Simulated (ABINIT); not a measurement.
Nb2AsC:

```
Nb As C
1.0
     3.35724    0.00000    0.00000
    -1.67862    2.90746    0.00000
     0.00000    0.00000   11.93196
Nb As C
4 2 2
Direct
  0.33333 0.66667 0.09467
  0.66667 0.33333 0.59467
  0.66667 0.33333 0.90533
  0.33333 0.66667 0.40533
  0.33333 0.66667 0.75000
  0.66667 0.33333 0.25000
  0.00000 0.00000 0.00000
  0.00000 0.00000 0.50000
```

The cell comes from a database or a generator and needn't be the stable form of this composition.

Base run:

| Property | Result |
| --- | --- |
| Program | ABINIT 10.8.3 (patched build) |
| Functional | PBEsol |
| Potentials or basis | JTH PAW PBE v2.0 |
| Cutoff | 517 eV |
| k mesh | 9 × 9 × 3 |
| Occupations | fermi-dirac, width 0.05 eV |
| Spin | no spin polarisation |

Its results: band gap on the k mesh none (metal or under the smearing width); pressure -8.1 GPa; largest force 0.365 eV/Å.

Q: The run is repeated on the same cell with these changes: functional from PBEsol to LDA; potentials or basis from JTH PAW PBE v2.0 to JTH PAW LDA v2.0. What comes out?

A: Band gap on the k mesh none (metal or under the smearing width); pressure -11.9 GPa; largest force 0.442 eV/Å.

Caveats: the PAW data sets were made with another functional, which shifts forces and pressure a little (some runs).

Wall time of the runs with 8 atoms in the input: PBEsol single point, 74 s; LDA band structure, 6.8 min. They ran on 4 MPI ranks of Arm Neoverse V1. Launch command: `mpirun --bind-to none -np 4 abinit run.abi > log 2>&1`. Each time covers all that its run computed. The hosts were shared with other jobs.
